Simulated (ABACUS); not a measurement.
# HfSeS (P3m1) in ABACUS: reference runs

Aim: a first look at HfSeS with PBE, on the cell as given and on a disturbed one.

Program: ABACUS 3.10.1. These are calculated values, not measurements. Logs are shortened: lines on timing, memory, paths and dates and some standing lists are left out, and cuts for length are marked.

**1. The structure**

It takes space group P3m1 (No. 156, trigonal). Conventional cell: a = 3.702 Å, b = 3.702 Å, c = 6.283 Å, α = 90.00°, β = 90.00°, γ = 120.00°. Hf (site symmetry 3m) is surrounded by 3 S at 2.54 Å and 3 Se at 2.67 Å. Se (site symmetry 3m) has 3 Hf at 2.67 Å as nearest neighbours. S (site symmetry 3m) has 3 Hf at 2.54 Å as nearest neighbours.

The cell comes from a database or a generator and needn't be the stable form of this composition.

**2. Single point, PBE**

The input, INPUT:

```
INPUT_PARAMETERS
suffix              HfSeS
calculation         scf
basis_type          pw
pseudo_dir          ./
symmetry            1
dft_functional      pbe
ecutwfc             87
pseudo_rcut         10
nspin               1
nbands              21
ks_solver           dav
smearing_method     fd
smearing_sigma      0.00367493
scf_thr             1e-08
scf_nmax            100
mixing_type         broyden
mixing_beta         0.7
cal_force           1
cal_stress          1
out_chg             1
out_pot             2
out_elf             1
```

The input, STRU:

```
ATOMIC_SPECIES
Hf 178.4900 Hf.upf
Se 78.9710 Se.upf
S 32.0600 S.upf

LATTICE_CONSTANT
1.8897261246

LATTICE_VECTORS
3.7020407655 0.0000000000 0.0000000000
-1.8510203828 3.2060613488 0.0000000000
0.0000000000 0.0000000000 6.2831612907

ATOMIC_POSITIONS
Direct

Hf
0.0
1
0.0000000000 0.0000000000 0.9881210900 1 1 1

Se
0.0
1
0.3333333333 0.6666666667 0.2424842600 1 1 1

S
0.0
1
0.6666666667 0.3333333333 0.7693946500 1 1 1
```

The input, KPT:

```
K_POINTS
0
Gamma
8 8 5 0 0 0
```

Potentials or basis: PseudoDojo NC SR 0.4.1 PBE standard, plane waves.

Launch:

```bash
$ OMP_NUM_THREADS=1 mpirun -np 4 abacus > log
```

running log:

```text
ABACUS v3.10.1

               Atomic-orbital Based Ab-initio Computation at UStc

 ------------------------------------------------------------------------------------

 READING GENERAL INFORMATION
                           global_out_dir = OUT.HfSeS/
                           global_in_card = INPUT
                               pseudo_dir = ./
                              orbital_dir =
                                    DSIZE = 4
                                    GSIZE = 1

 READING UNITCELL INFORMATION
                                    ntype = 3
                  lattice constant (Bohr) = 1.88973
              lattice constant (Angstrom) = 1

 READING ATOM TYPE 1
                               atom label = Hf
                      L=0, number of zeta = 1
                      L=1, number of zeta = 1
                      L=2, number of zeta = 1
             number of atom for this type = 1

 READING ATOM TYPE 2
                               atom label = Se
                      L=0, number of zeta = 1
                      L=1, number of zeta = 1
                      L=2, number of zeta = 1
             number of atom for this type = 1

 READING ATOM TYPE 3
                               atom label = S
                      L=0, number of zeta = 1
                      L=1, number of zeta = 1
                      L=2, number of zeta = 1
             number of atom for this type = 1

                        TOTAL ATOM NUMBER = 3
DIRECT COORDINATES
    atom                   x                   y                   z     mag                  vx                  vy                  vz
taud_Hf1            0.0000000000        0.0000000000        0.9881210900  0.0000        0.0000000000        0.0000000000        0.0000000000
taud_Se1            0.3333333333        0.6666666667        0.2424842600  0.0000        0.0000000000        0.0000000000        0.0000000000
taud_S1            0.6666666667        0.3333333333        0.7693946500  0.0000        0.0000000000        0.0000000000        0.0000000000

                          Volume (Bohr^3) = 503.255
                             Volume (A^3) = 74.5746

 Lattice vectors: (Cartesian coordinate: in unit of a_0)
             +3.70204                  +0                  +0
             -1.85102            +3.20606                  +0
                   +0                  +0            +6.28316
 Reciprocal vectors: (Cartesian coordinate: in unit of 2 pi/a_0)
            +0.270121           +0.155955                  -0
                   -0           +0.311909                  -0
                   +0                  -0           +0.159156
 The esolver type has been set to : ksdft_pw

                PAO radial cut off (Bohr) = 10

 Read in pseudopotential file is Hf.upf
                     pseudopotential type = NC
[... 248 lines left out ...]
 Init Non-Local-Pseudopotential done.

                                     npwx = 1760

 Make real space PAO into reciprocal space.
       max mesh points in Pseudopotential = 1001
     dq(describe PAO in reciprocal space) = 0.01
                                    max q = 1124

 number of pseudo atomic orbitals for Hf is 4
WARNING: norm of atomic wavefunction # 3 of atomic type Hf is 0.999757, renormalized
WARNING: norm of atomic wavefunction # 4 of atomic type Hf is 0.999781, renormalized

 number of pseudo atomic orbitals for Se is 3
WARNING: norm of atomic wavefunction # 3 of atomic type Se is 0.999991, renormalized

 number of pseudo atomic orbitals for S is 2
WARNING: norm of atomic wavefunction # 2 of atomic type S is 0.999996, renormalized

 -------------------------------------------
 SELF-CONSISTENT
 -------------------------------------------
                                 init_chg = atomic

 PW ALGORITHM --------------- ION=   1  ELEC=   1--------------------------------
 Notice: Threshold on eigenvalues was too large.
 hsover_error=0.34 > DRHO=0.17682
 Origin diag ethr = 0.01
 New diag ethr = 0.00052006

 Density error is 0.179362049005
                          Error Threshold = 0.000520059510503
----------------------------------------------------------
     Energy           Rydberg                 eV
----------------------------------------------------------
 E_KohnSham     -377.6420357979      -5138.0834911719
 E_Harris       -376.9612128169      -5128.8204192998
 E_Fermi        0.5856668475         7.9684062556
----------------------------------------------------------
[... 87 lines left out ...]
 Density error is 4.43115084652e-09
                          Error Threshold = 1.39886436557e-10
----------------------------------------------------------
     Energy           Rydberg                 eV
----------------------------------------------------------
 E_KohnSham     -377.6940308051      -5138.7909195374
 E_KS(sigma->0) -377.6940303659      -5138.7909135607
 E_Harris       -377.6932964683      -5138.7809283718
 E_band         -43.5143541012       -592.0431605659
 E_one_elec     -224.0005406607      -3047.6837080668
 E_Hartree      119.4316960585       1624.9515881997
 E_xc           -83.3298145030       -1133.7602905232
 E_Ewald        -189.7953708214      -2582.2984971936
 E_entropy(-TS) -0.0000008786        -0.0000119535
 E_descf        0.0000000000         0.0000000000
 E_exx          0.0000000000         0.0000000000
 E_Fermi        0.6034464950         8.2103107706
----------------------------------------------------------

 charge density convergence is achieved
 final etot is -5138.7909195 eV
 EFERMI = 8.2103107706 eV
The vacuum level is 13.148027752 eV

 STATE ENERGY(eV) AND OCCUPATIONS    NSPIN == 1
 1/40 kpoint (Cartesian) = 0.0000 0.0000 0.0000 (1740 pws)
       1       -54.5942     0.00625000
       2       -38.8499     0.00625000
       3       -38.8499     0.00625000
       4       -38.8373     0.00625000
       5       -38.8373     0.00625000
       6       -38.8290     0.00625000
[... 128 lines left out ...]
      20        10.8891    2.02349e-25
      21        12.5071    1.79017e-39

[... levels at 34 further k points ...]

------------------------------------------------------------------------------------------
 TOTAL-FORCE (eV/Angstrom)
------------------------------------------------------------------------------------------
                       Hf1         0.0000000000         0.0000000000        -0.1118294239
                       Se1         0.0000000000         0.0000000000         0.3164710957
                        S1         0.0000000000         0.0000000000        -0.2046416719
------------------------------------------------------------------------------------------

----------------------------------------------------------------
 TOTAL-STRESS (KBAR)
----------------------------------------------------------------
        14.4727969039         0.0000000002        -0.0000000000
         0.0000000002        14.4727969037        -0.0000000000
        -0.0000000000         0.0000000000        23.7587338325
----------------------------------------------------------------
 TOTAL-PRESSURE: 17.568109 KBAR

 --------------------------------------------
 !FINAL_ETOT_IS -5138.7909195374431874 eV
 --------------------------------------------
```

stdout:

```text
ABACUS v3.10.1

               Atomic-orbital Based Ab-initio Computation at UStc

%%%%%%%%%%%%%%%%%%%%%%%%%%%%%%%%%%%%%%%%%%%%%%%%%%%%%%%%%%%%%%%%%%%%%%%%%%%%%%%%%%%%%%%%%%%%%%%%%%%%%%%%%
[... 38 lines left out ...]
 TOTAL-STRESS (KBAR)
----------------------------------------------------------------
        14.4727969039         0.0000000002        -0.0000000000
         0.0000000002        14.4727969037        -0.0000000000
        -0.0000000000         0.0000000000        23.7587338325
----------------------------------------------------------------
 TOTAL-PRESSURE: 17.568109 KBAR
```

It took 45 s on 4 MPI ranks of Intel Xeon Platinum 8259CL at 2.50GHz (Skylake/Cascade Lake), shared host; peak memory 0.44 GiB.

Results:

```yaml
Free_energy: -5138.7909 eV
Pressure: 1.8 GPa
Largest_force: 0.316 eV/Å
Band_gap_on_the_k_mesh: 0.82 eV, indirect (least direct gap 1.65 eV)
```

Forces in eV/Å, atoms in the order of the input:
```
Hf   0.000  0.000 -0.112
Se   0.000  0.000  0.316
S    0.000  0.000 -0.205
```

Stress tensor (GPa, compression positive):
```
1.45 0.00 0.00
0.00 1.45 0.00
0.00 0.00 2.38
```

Caveat: spin-orbit coupling is left out, which moves the levels of the heavy elements; an odd mesh through Γ misses points on the zone boundary, where band edges often lie; this functional lacks dispersion, which binds the layers, so the pressure and a relaxed spacing across them are unreliable.

**3. Single point, PBE (atoms moved at random, drawn with an rms of 0.05 Å)**

Edit INPUT of step 2 so:

```diff
@@ -20,4 +20,2 @@
 cal_stress          1
-out_chg             1
-out_pot             2
-out_elf             1
+kpar                4
```

The input, STRU:

```
ATOMIC_SPECIES
Hf 178.4900 Hf.upf
Se 78.9710 Se.upf
S 32.0600 S.upf

LATTICE_CONSTANT
1.8897261246

LATTICE_VECTORS
3.7020407655 0.0000000000 0.0000000000
-1.8510203828 3.2060613488 0.0000000000
0.0000000000 0.0000000000 6.2831612907

ATOMIC_POSITIONS
Direct

Hf
0.0
1
0.0005600000 0.0006900000 0.9848550000 1 1 1

Se
0.0
1
0.3401290000 0.6778200000 0.2472550000 1 1 1

S
0.0
1
0.6858010000 0.3484250000 0.7613690000 1 1 1
```

KPT is that of step 2.

Potentials or basis: PseudoDojo NC SR 0.4.1 PBE standard, plane waves.

Launch:

```bash
$ OMP_NUM_THREADS=1 mpirun -np 4 abacus > log
```

running log:

```text
ABACUS v3.10.1

               Atomic-orbital Based Ab-initio Computation at UStc

 ------------------------------------------------------------------------------------

 READING GENERAL INFORMATION
                           global_out_dir = OUT.HfSeS/
                           global_in_card = INPUT
                               pseudo_dir = ./
                              orbital_dir =
                                    DSIZE = 4
                                    GSIZE = 1

 READING UNITCELL INFORMATION
                                    ntype = 3
                  lattice constant (Bohr) = 1.88973
              lattice constant (Angstrom) = 1

 READING ATOM TYPE 1
                               atom label = Hf
                      L=0, number of zeta = 1
                      L=1, number of zeta = 1
                      L=2, number of zeta = 1
             number of atom for this type = 1

 READING ATOM TYPE 2
                               atom label = Se
                      L=0, number of zeta = 1
                      L=1, number of zeta = 1
                      L=2, number of zeta = 1
             number of atom for this type = 1

 READING ATOM TYPE 3
                               atom label = S
                      L=0, number of zeta = 1
                      L=1, number of zeta = 1
                      L=2, number of zeta = 1
             number of atom for this type = 1

                        TOTAL ATOM NUMBER = 3
DIRECT COORDINATES
    atom                   x                   y                   z     mag                  vx                  vy                  vz
taud_Hf1            0.0005600000        0.0006900000        0.9848550000  0.0000        0.0000000000        0.0000000000        0.0000000000
taud_Se1            0.3401290000        0.6778200000        0.2472550000  0.0000        0.0000000000        0.0000000000        0.0000000000
taud_S1            0.6858010000        0.3484250000        0.7613690000  0.0000        0.0000000000        0.0000000000        0.0000000000

                          Volume (Bohr^3) = 503.255
                             Volume (A^3) = 74.5746

 Lattice vectors: (Cartesian coordinate: in unit of a_0)
             +3.70204                  +0                  +0
             -1.85102            +3.20606                  +0
                   +0                  +0            +6.28316
 Reciprocal vectors: (Cartesian coordinate: in unit of 2 pi/a_0)
            +0.270121           +0.155955                  -0
                   -0           +0.311909                  -0
                   +0                  -0           +0.159156
 The esolver type has been set to : ksdft_pw

                PAO radial cut off (Bohr) = 10

 Read in pseudopotential file is Hf.upf
                     pseudopotential type = NC
          exchange-correlation functional = PBE
                 nonlocal core correction = 1
                        valence electrons = 12
                                     lmax = 3
                           number of zeta = 4
                     number of projectors = 8
                           L of projector = 0
                           L of projector = 0
                           L of projector = 1
                           L of projector = 1
                           L of projector = 2
                           L of projector = 2
                           L of projector = 3
                           L of projector = 3
                PAO radial cut off (Bohr) = 10

 Read in pseudopotential file is Se.upf
                     pseudopotential type = NC
          exchange-correlation functional = PBE
                 nonlocal core correction = 1
                        valence electrons = 16
                                     lmax = 2
                           number of zeta = 3
                     number of projectors = 6
                           L of projector = 0
[... 5 lines left out ...]
                PAO radial cut off (Bohr) = 10

 Read in pseudopotential file is S.upf
                     pseudopotential type = NC
          exchange-correlation functional = PBE
                 nonlocal core correction = 1
[... 146 lines left out ...]

[... K-POINTS CARTESIAN COORDINATES: 41 rows ...]

[... K-POINTS DIRECT COORDINATES: 41 rows ...]

 SETUP PLANE WAVES FOR WAVE FUNCTIONS
     energy cutoff for wavefunc (unit:Ry) = 87
              fft grid for wave functions = [ 45, 45, 72 ]
                    number of plane waves = 9099
                         number of sticks = 361

 PARALLEL PW FOR WAVE FUNCTIONS
     PROC   COLUMNS(POT)             PW
        1            361           9099
 --------------- sum -------------------
        1            361           9099

 SETUP NONLOCAL PSEUDOPOTENTIALS IN PLANE WAVE BASIS
 Hf non-local projectors:
 projector 1 L=0
 projector 2 L=0
 projector 3 L=1
 projector 4 L=1
 projector 5 L=2
 projector 6 L=2
 projector 7 L=3
 projector 8 L=3
 Se non-local projectors:
 projector 1 L=0
 projector 2 L=0
 projector 3 L=1
 projector 4 L=1
 projector 5 L=2
 projector 6 L=2
 S non-local projectors:
 projector 1 L=0
 projector 2 L=0
 projector 3 L=1
 projector 4 L=1
 projector 5 L=2
 projector 6 L=2
      TOTAL NUMBER OF NONLOCAL PROJECTORS = 68

 Init Non-Local PseudoPotential table :
 Init Non-Local-Pseudopotential done.

                                     npwx = 6941

 Make real space PAO into reciprocal space.
       max mesh points in Pseudopotential = 1001
     dq(describe PAO in reciprocal space) = 0.01
                                    max q = 1124

 number of pseudo atomic orbitals for Hf is 4
WARNING: norm of atomic wavefunction # 3 of atomic type Hf is 0.999757, renormalized
WARNING: norm of atomic wavefunction # 4 of atomic type Hf is 0.999781, renormalized

 number of pseudo atomic orbitals for Se is 3
WARNING: norm of atomic wavefunction # 3 of atomic type Se is 0.999991, renormalized

 number of pseudo atomic orbitals for S is 2
WARNING: norm of atomic wavefunction # 2 of atomic type S is 0.999996, renormalized

 -------------------------------------------
 SELF-CONSISTENT
 -------------------------------------------
                                 init_chg = atomic

 PW ALGORITHM --------------- ION=   1  ELEC=   1--------------------------------

 Notice: Threshold on eigenvalues was too large.
 hsover_error=0.34 > DRHO=0.183036
 Origin diag ethr = 0.01
 New diag ethr = 0.000538341

 Density error is 0.185690090454
                          Error Threshold = 0.0005383412097
----------------------------------------------------------
     Energy           Rydberg                 eV
----------------------------------------------------------
 E_KohnSham     -377.6382600964      -5138.0321201167
 E_Harris       -377.1131620659      -5130.8877948943
 E_Fermi        0.5890747749         8.0147734867
----------------------------------------------------------
[... 87 lines left out ...]
 Density error is 4.64665077739e-09
                          Error Threshold = 2.05694891017e-10
----------------------------------------------------------
     Energy           Rydberg                 eV
----------------------------------------------------------
 E_KohnSham     -377.6937097065      -5138.7865507670
 E_KS(sigma->0) -377.6937085465      -5138.7865349843
 E_Harris       -377.6931464998      -5138.7788879460
 E_band         -43.4336265845       -590.9448063532
 E_one_elec     -218.7527082239      -2976.2832847769
 E_Hartree      116.8203723765       1589.4227068017
 E_xc           -83.2879192306       -1133.1902760999
 E_Ewald        -192.4734523085      -2618.7356651265
 E_entropy(-TS) -0.0000023200        -0.0000315653
 E_descf        0.0000000000         0.0000000000
 E_exx          0.0000000000         0.0000000000
 E_Fermi        0.6043832333         8.2230557482
----------------------------------------------------------

 charge density convergence is achieved
 final etot is -5138.7865508 eV
 EFERMI = 8.2230557482 eV

 STATE ENERGY(eV) AND OCCUPATIONS    NSPIN == 1
 1/41 kpoint (Cartesian) = 0.0000 0.0000 0.0000 (6941 pws)
       1       -54.6389     0.00625000
       2       -38.8122     0.00625000
       3       -38.8093     0.00625000
       4       -38.8034     0.00625000
       5       -38.8003     0.00625000
       6       -38.7962     0.00625000
[... 128 lines left out ...]
      20        10.2518    2.99094e-20
      21        12.3219    3.12318e-38

[... levels at 35 further k points ...]

------------------------------------------------------------------------------------------
 TOTAL-FORCE (eV/Angstrom)
------------------------------------------------------------------------------------------
                       Hf1         0.0723520126         0.1253691027         0.1005703791
                       Se1         0.0896762805         0.0054060078        -0.2308025642
                        S1        -0.1620282930        -0.1307751105         0.1302321851
------------------------------------------------------------------------------------------

----------------------------------------------------------------
 TOTAL-STRESS (KBAR)
----------------------------------------------------------------
        -2.5971323288        -2.6811787129         7.8866792814
        -2.6811787129         1.0567470631         4.1175577709
         7.8866792814         4.1175577709        -3.6179124859
----------------------------------------------------------------
 TOTAL-PRESSURE: -1.719433 KBAR

 --------------------------------------------
 !FINAL_ETOT_IS -5138.7865507669594081 eV
 --------------------------------------------
```

It took 2.6 min on 4 MPI ranks of Intel Xeon Platinum 8259CL at 2.50GHz (Skylake/Cascade Lake), shared host; peak memory 0.96 GiB.

What came out:

| Item | Value |
| --- | --- |
| Free energy | -5138.7866 eV |
| Pressure | -0.2 GPa |
| Largest force | 0.248 eV/Å |
| Band gap on the k mesh | 0.67 eV, indirect (least direct gap 1.60 eV) |

Forces in eV/Å, atoms in the order of the input:
```
Hf   0.072  0.125  0.101
Se   0.090  0.005 -0.231
S   -0.162 -0.131  0.130
```

Stress tensor (GPa, compression positive):
```
-0.26 -0.27  0.79
-0.27  0.11  0.41
 0.79  0.41 -0.36
```

Caveat: spin-orbit coupling is left out, which moves the levels of the heavy elements; an odd mesh through Γ misses points on the zone boundary, where band edges often lie.
